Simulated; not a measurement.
# TePd (P6_3/mmc): convergence with k mesh

Aim: find how far k mesh must go before the results for TePd settle, at r2SCAN+U. This setting moves, with any that are tied to it; all else stays.

Program: an electronic-structure code. These are calculated values, not measurements. Logs are shortened: lines on timing, memory, paths and dates and some standing lists are left out, and cuts for length are marked.

### 1 The structure

The structure is hexagonal, space group P6_3/mmc (No. 194). The conventional cell has a = 4.152 Å, b = 4.152 Å, c = 5.672 Å, α = 90.00°, β = 90.00°, γ = 120.00°. Te (site symmetry -6m2) is surrounded by 6 Pd at 2.79 Å. Around Pd (site symmetry -3m) lie 6 Te at 2.79 Å and 2 Pd at 2.84 Å.

### 2 With k mesh 2 × 2 × 2

input.yaml reads:

```yaml
crystal:
  lattice:
    - [4.1521, 0.0, 0.0]
    - [-2.07605, 3.5958240791, 0.0]
    - [0.0, 0.0, 5.6719]
  atoms:
    - { symbol: Te, position: [0.6666666667, 0.3333333333, 0.75] }
    - { symbol: Te, position: [0.3333333333, 0.6666666667, 0.25] }
    - { symbol: Pd, position: [0.0, 0.0, 0.5] }
    - { symbol: Pd, position: [0.0, 0.0, 0.0] }
hamiltonian:
  xc: r2scan
  pseudopotentials: { kind: paw }
  hubbard: { sites: [{ species: Pd, l: d, u_eff: 8.0 }] }
kpoints:
  mp_grid: { grid: [2, 2, 2] }
scf:
  occupations: { method: fermi_dirac, width: 0.1 }
output:
  forces: true
  stress: true
  eigenvalues: true
```

Potentials or basis: built-in PAW.

Started as:

```console
dft run input.yaml --threads 2 --pin off --max-ram 5632MiB --backend cpu --events-out ev --progress --plain --runs-dir out
```

Standard output:

```text
Warning: RAYON_NUM_THREADS=2 ignored (pool sized by the plan → 2); use --threads N
Te: projections on atomic orbitals take those of the free atom [Kr] 4d10 5s2 5p4, of charge +0.00 (hamiltonian.pseudopotentials.projection_atoms); the dataset's partial waves leave at most 7.8e-6 of an orbital's norm unspanned inside its sphere
Pd: projections on atomic orbitals take those of the free atom [Ar 3d10] 4s2 4p6 4d10, of charge +0.00 (hamiltonian.pseudopotentials.projection_atoms); the dataset's partial waves leave at most 1.0e-5 of an orbital's norm unspanned inside its sphere
Engine: dft, aarch64-unknown-linux-gnu
Pseudopotentials: kind: paw
Pseudopotential: Te, paw, valence charge 16, recommended cutoff 500 eV (meta_gga), Te.paw
Pseudopotential: Pd, paw, valence charge 18, recommended cutoff 500 eV (meta_gga), Pd.paw
Functional definition: r2SCAN
  parameter k0 = 0.174
  parameter k1 = 0.065
  parameter a1 = 4.9479
  exchange = r2scan_x(k0 = k0, k1 = k1, a1 = a1)
  correlation = r2scan_c
Crystal: 4 atoms, lattice volume = 84.683 Å³
Basis set: ecut = 500 eV, 2151 PW (Γ), exchange–correlation on 128×128×180 points (64 copies of the dense FFT grid, shifted against one another)
Bands: 41, of which v1, the nominal top of the filled ones, is band 34 counted from 1 (33 counted from 0)
Symmetry: 24 space group operations
Space group: P63/mmc (ITA 194), of the structure as read, at distance tolerance 4.4e-5 Å
k-points: 4 of 8
Non-local potential: Te, projectors of the file, l = 0: 2, l = 1: 2, l = 2: 2, l = 3: 2
Non-local potential: Pd, projectors of the file, l = 0: 2, l = 1: 2, l = 2: 2, l = 3: 1
PAW form: soft (Blöchl's): semilocal exchange-correlation on the pseudo side does not see the compensation charge
PAW frozen core: Te, regenerated for the run's functional (the file was generated under x = pbe(κ = 0.804, μ = 0.2195149727645171), c = pbe(β = 0.06672455060314922))
PAW frozen core: Pd, regenerated for the run's functional (the file was generated under x = pbe(κ = 0.804, μ = 0.2195149727645171), c = pbe(β = 0.06672455060314922))
PAW one-centre angular grid: Te, 590 points (default); XC on 160 Gauss nodes
PAW one-centre angular grid: Pd, 590 points (default); XC on 160 Gauss nodes
Initial density: superposition of atomic densities (chi_scale 0.1, normalization cell, long waves of neutral atoms under a Hubbard term (reshape's long-wave potential 0.00 eV rms, cloud 2.77 Å wide))
Initial wavefunctions: pseudopotential atomic-orbital guess
Functional: x = r2scan, c = r2scan; τ floored in thin density (d = 2e-4 eV/Å³)
SCF iter   1: F=—  HF=-27958.879515 eV  |F-HF|=—  |Δ(HF+E_count)|=         —  Δρ=6.23e-2  dr2=3.98e0  dr2_τ=7.58e-2  ethr=3.10e-3  ⟨swp⟩=7.5  Hψ=656  notcnv=0  defer=2
preconditioner: auto → Resta (q_TF=auto, 2.630 Å⁻¹)  ε∞=5.9  [insulator: Δε(μ)=1.025 eV  Ē_g=10.335 eV  σ=0.100 eV  W_gap=0.58  n_scr=22 (ndim 8)  ℏωp=22.8 eV  f_vac=0.008  D(μ)=4.48/eV (n_scr^D=40)  ε∞_Penn≈5.9]
SCF iter   2: F=—  HF=-27958.220392 eV  |F-HF|=—  |Δ(HF+E_count)|=   6.59e-1  Δρ=1.61e-2  dr2=1.12e-1  dr2_τ=7.85e-2  ethr=3.10e-3  ⟨swp⟩=2.8  Hψ=359  notcnv=0  defer=3
SCF iter   3: F=—  HF=-27958.312014 eV  |F-HF|=—  |Δ(HF+E_count)|=   9.16e-2  Δρ=9.08e-3  dr2=4.03e-2  dr2_τ=2.62e-3  ethr=1.65e-4  ⟨swp⟩=2.0  Hψ=201  notcnv=0  defer=3
SCF iter   4: F=—  HF=-27958.339104 eV  |F-HF|=—  |Δ(HF+E_count)|=   2.71e-2  Δρ=1.28e-3  dr2=1.47e-3  dr2_τ=5.92e-5  ethr=5.93e-5  ⟨swp⟩=2.0  Hψ=238  notcnv=0  defer=3
SCF iter   5: F=—  HF=-27958.339677 eV  |F-HF|=—  |Δ(HF+E_count)|=   5.73e-4  Δρ=2.87e-4  dr2=6.95e-5  dr2_τ=1.24e-6  ethr=2.17e-6  ⟨swp⟩=2.0  Hψ=221  notcnv=0  defer=3
SCF iter   6: F=—  HF=-27958.339716 eV  |F-HF|=—  |Δ(HF+E_count)|=   3.87e-5  Δρ=4.73e-5  dr2=2.07e-6  dr2_τ=1.65e-7  ethr=1.02e-7  ⟨swp⟩=2.0  Hψ=283  notcnv=0  defer=3
SCF iter   7: F=—  HF=-27958.339717 eV  |F-HF|=—  |Δ(HF+E_count)|=   9.44e-7  Δρ=1.01e-5  dr2=1.29e-7  dr2_τ=3.52e-9  ethr=3.04e-9  ⟨swp⟩=2.0  Hψ=224  notcnv=0  defer=3
SCF iter   8: F=-27958.339717 eV  HF=-27958.339717 eV  |F-HF|=1.22e-8  |Δ(HF+E_count)|=   4.29e-8  Δρ=4.90e-6  dr2=1.86e-8  dr2_τ=8.30e-10  ethr=1.47e-10  ⟨swp⟩=10.8  Hψ=683  notcnv=0
SCF 1 converged in 8 iterations: F = -27958.339717 eV  dr2 = 1.86e-8
SCF converged after 8 iterations
Free energy (F): -27958.339717 eV
Harris-Foulkes:  -27958.339717 eV  (|F-HF|=1.22e-8)
Internal energy: -27958.208903 eV  (E = F + TS)
E sigma→0 (E₀):  -27958.274310 eV
Entropy (-TS):   -0.130814 eV (-32.703 meV/atom)
Fermi energy:    14.691900 eV
--- Per-component energies (eV) ---
  E_band       = -926.052152
  E_kinetic    = 1403.614989
  E_local      = -6566.103454  (includes V_loc(G=0)·N_el)
  E_nonlocal   = -181.053340
  E_hartree    = 3308.685245
  E_xc         = -552.529292
  E_vxc        = -691.583370  (∫ρ·V_xc dr)
  E_hubbard    = 3.162229  (on-site DFT+U / exact-exchange correction)
  E_vhub       = -70.268809  (the Hubbard potential's part of the band-sum identity)
  E_paw        = -16922.524749  (= ΣΔE_a)
  E_vpaw       = -1486.453962  (= ΣTr[D̂ρ^β])
  E_aug_tail   = 0.000138  (compensation charges beyond the density's cutoff)
  E_vtau       = 48.438770  (kinetic-family band-sum trace: ∫τ·v_τ [+ j·A + Jᵃ·Aᵃ] dr)
  E_ewald      = -8451.126206
  E_core_change = -0.334462  (= ΣΔE_core)
  E_smearing   = -0.130814  (= −TS)
  E_closure    = -0.000000  (closes the sum)
  Σ components = -27958.339717   (vs F -27958.339717, Δ=0.00e0)
--- Forces (eV/Å), atoms counted from 1 ---
  atom   1  Te     0.00000000     0.00000000    -0.00000000
  atom   2  Te     0.00000000    -0.00000000    -0.00000000
  atom   3  Pd    -0.00000000     0.00000000    -0.00000000
  atom   4  Pd     0.00000000     0.00000000     0.00000000
  max |Σ_I F_I| component: 3.47e-18 eV/Å
--- Stress (GPa, compression-positive) ---
        5.383746       0.000000      -0.000000
        0.000000       5.383746       0.000000
       -0.000000      -0.000000       0.515344
  P = ⅓ Tr σ = 3.7609 GPa (37.609 kbar)
--- Band table (eV) ---
  k-point 0: bands = ["-71.1108", "-71.0995", "-36.1324", "-36.1324", "-36.1152", "-36.1152", "-36.0975", "-35.9236", "-24.0196", "-24.0192", "-24.0192", "-24.0183", "-24.0024", "-24.0024", "-23.9842", "-23.9842", "-23.9782", "-23.9782", "0.7117", "3.1748", "6.9609", "7.1709", "7.1709", "7.2260", "7.8614", "7.8614", "8.6690", "8.6690", "9.7023", "9.7023", "12.6367", "13.5549", "13.5549", "15.0812", "15.9816", "15.9816", "17.6256", "18.9419", "20.4751", "20.4751", "23.5815"]
  k-point 1: bands = ["-71.1009", "-71.1009", "-36.1243", "-36.1243", "-36.1243", "-36.1243", "-36.0152", "-36.0152", "-24.0190", "-24.0190", "-24.0109", "-24.0109", "-24.0109", "-24.0109", "-23.9812", "-23.9812", "-23.9812", "-23.9812", "1.6376", "1.6376", "7.9428", "7.9428", "7.9428", "7.9428", "8.0018", "8.0018", "8.4693", "8.4693", "8.4693", "8.4693", "12.3588", "12.3588", "15.1069", "15.1069", "15.1069", "15.1069", "19.8245", "19.8245", "21.2326", "21.2326", "21.2326"]
  k-point 2: bands = ["-71.1129", "-71.0991", "-36.1349", "-36.1329", "-36.1171", "-36.1160", "-36.0972", "-35.9237", "-24.0195", "-24.0169", "-24.0151", "-24.0139", "-24.0054", "-24.0053", "-23.9821", "-23.9787", "-23.9775", "-23.9773", "1.8097", "2.2566", "6.6146", "7.1065", "7.2452", "7.7784", "8.7251", "9.1531", "9.4314", "9.6597", "9.6932", "9.7409", "10.7190", "10.7260", "11.1817", "11.7965", "14.9683", "16.5747", "19.2009", "19.4058", "20.1693", "20.2471", "24.5571"]
  k-point 3: bands = ["-71.1009", "-71.1009", "-36.1269", "-36.1269", "-36.1248", "-36.1248", "-36.0156", "-36.0156", "-24.0199", "-24.0199", "-24.0101", "-24.0101", "-24.0080", "-24.0080", "-23.9801", "-23.9801", "-23.9775", "-23.9775", "2.0228", "2.0228", "7.2549", "7.2549", "7.9846", "7.9846", "8.4720", "8.4720", "8.9307", "8.9307", "9.3878", "9.3878", "9.9859", "9.9859", "13.6661", "13.6661", "14.7093", "14.7093", "18.5867", "18.5867", "21.8491", "21.8491", "24.3715"]
Occupation matrices written to <dir>
```

It took 2.3 s on 2 threads of Arm Neoverse V2, shared host; peak memory 0.52 GiB.

Results:

| Item | Value |
| --- | --- |
| Free energy | -27958.3397 eV |
| Pressure | 3.8 GPa |
| Band gap on the k mesh | none (metal or under the smearing width) |

### 3 With k mesh 3 × 3 × 2

Edit input.yaml of step 2 so:

```diff
@@ -15,3 +15,3 @@
 kpoints:
-  mp_grid: { grid: [2, 2, 2] }
+  mp_grid: { grid: [3, 3, 2] }
 scf:
```

Potentials or basis: built-in PAW.

Started as:

```console
dft run input.yaml --threads 2 --pin off --max-ram 5632MiB --backend cpu --events-out ev --progress --plain --runs-dir out
```

Wall time 3.1 s (2 threads of Arm Neoverse V2, shared host); peak memory 0.53 GiB.

What came out:

- Free energy: -27958.4079 eV
- Pressure: 3.8 GPa
- Band gap on the k mesh: none (metal or under the smearing width)

### 4 With k mesh 4 × 4 × 3

Edit input.yaml of step 3 so:

```diff
@@ -15,3 +15,3 @@
 kpoints:
-  mp_grid: { grid: [3, 3, 2] }
+  mp_grid: { grid: [4, 4, 3] }
 scf:
```

Started as:

```console
dft run input.yaml --threads 2 --pin off --max-ram 5632MiB --backend cpu --events-out ev --progress --plain --runs-dir out
```

Run time: 3.7 s. Hardware: 2 threads of Arm Neoverse V2, shared host; peak memory 0.55 GiB.

Results:

| Property | Result |
| --- | --- |
| Free energy | -27958.7348 eV |
| Pressure | 3.5 GPa |
| Band gap on the k mesh | none (metal or under the smearing width) |

### 5 With k mesh 5 × 5 × 4

Edit input.yaml of step 4 so:

```diff
@@ -15,3 +15,3 @@
 kpoints:
-  mp_grid: { grid: [4, 4, 3] }
+  mp_grid: { grid: [5, 5, 4] }
 scf:
```

Started as:

```console
dft run input.yaml --threads 2 --pin off --max-ram 5632MiB --backend cpu --events-out ev --progress --plain --runs-dir out
```

Wall time 5.3 s (2 threads of Arm Neoverse V2, shared host); peak memory 0.61 GiB.

What came out:

- Free energy: -27958.6742 eV
- Pressure: 3.1 GPa
- Band gap on the k mesh: none (metal or under the smearing width)

### 6 With k mesh 7 × 7 × 4

Edit input.yaml of step 5 so:

```diff
@@ -15,3 +15,3 @@
 kpoints:
-  mp_grid: { grid: [5, 5, 4] }
+  mp_grid: { grid: [7, 7, 4] }
 scf:
```

Potentials or basis: built-in PAW.

Started as:

```console
dft run input.yaml --threads 2 --pin off --max-ram 5632MiB --backend cpu --events-out ev --progress --plain --runs-dir out
```

Run time: 7.5 s. Hardware: 2 threads of Arm Neoverse V2, shared host; peak memory 0.65 GiB.

Results (log left out):

```yaml
Free_energy: -27958.6937 eV
Pressure: 3.4 GPa
Band_gap_on_the_k_mesh: none (metal or under the smearing width)
```

### 7 With k mesh 8 × 8 × 6

Edit input.yaml of step 6 so:

```diff
@@ -15,3 +15,3 @@
 kpoints:
-  mp_grid: { grid: [7, 7, 4] }
+  mp_grid: { grid: [8, 8, 6] }
 scf:
```

Started as:

```console
dft run input.yaml --threads 2 --pin off --max-ram 5632MiB --backend cpu --events-out ev --progress --plain --runs-dir out
```

Wall time 12 s (2 threads of Arm Neoverse V2, shared host); peak memory 0.73 GiB.

It converged, with:

| Quantity | Value |
| --- | --- |
| Free energy | -27958.7138 eV |
| Pressure | 3.4 GPa |
| Band gap on the k mesh | none (metal or under the smearing width) |

### 8 With k mesh 10 × 10 × 7

Edit input.yaml of step 7 so:

```diff
@@ -15,3 +15,3 @@
 kpoints:
-  mp_grid: { grid: [8, 8, 6] }
+  mp_grid: { grid: [10, 10, 7] }
 scf:
```

Started as:

```console
dft run input.yaml --threads 2 --pin off --max-ram 5632MiB --backend cpu --events-out ev --progress --plain --runs-dir out
```

Run time: 16 s. Hardware: 2 threads of Arm Neoverse V2, shared host; peak memory 0.8 GiB.

The run converged. Its results:

```
Free energy            : -27958.7089 eV
Pressure               : 3.4 GPa
Band gap on the k mesh : none (metal or under the smearing width)
```

### 9 With k mesh 12 × 12 × 8

Edit input.yaml of step 8 so:

```diff
@@ -15,3 +15,3 @@
 kpoints:
-  mp_grid: { grid: [10, 10, 7] }
+  mp_grid: { grid: [12, 12, 8] }
 scf:
```

Potentials or basis: built-in PAW.

Started as:

```console
dft run input.yaml --threads 2 --pin off --max-ram 5632MiB --backend cpu --events-out ev --progress --plain --runs-dir out
```

Run time: 26 s. Hardware: 2 threads of Arm Neoverse V2, shared host; peak memory 0.98 GiB.

The run converged. Its results:

```
Free energy            : -27958.7097 eV
Pressure               : 3.4 GPa
Band gap on the k mesh : none (metal or under the smearing width)
```

### 10 Summary

| k mesh | energy less the tightest run, at zero smearing (meV/atom) | pressure (GPa) | SCF cycles | CPU time (s) | peak memory (GiB) |
| --- | --- | --- | --- | --- | --- |
| 2 × 2 × 2 | 101.43 | 3.76 | 8 | 4.5 | 0.52 |
| 3 × 3 × 2 | 88.15 | 3.76 | 8 | 5.9 | 0.53 |
| 4 × 4 × 3 | -6.36 | 3.47 | 8 | 6.9 | 0.55 |
| 5 × 5 × 4 | 9.63 | 3.14 | 9 | 10 | 0.61 |
| 7 × 7 × 4 | 4.79 | 3.43 | 9 | 15 | 0.65 |
| 8 × 8 × 6 | -1.40 | 3.38 | 9 | 23 | 0.73 |
| 10 × 10 × 7 | 0.23 | 3.41 | 9 | 31 | 0.8 |
| 12 × 12 × 8 | 0.00 | 3.40 | 9 | 51 | 0.98 |

Against the tightest run, the energy stays within 1 meV/atom from 10 × 10 × 7 on; the pressure stays within 0.1 GPa from 7 × 7 × 4 on. Meshes of other sizes hit other points, so gaps and Fermi surfaces needn't settle smoothly. The tightest run that finished is the yardstick and may itself not be fully converged.

Caveats: U without spin polarisation on a metal has little footing; the PAW data sets come from PBE, with cores solved anew for the run's functional, which leaves a small shift of forces and pressure; the U is typed as a test and isn't derived for this compound.
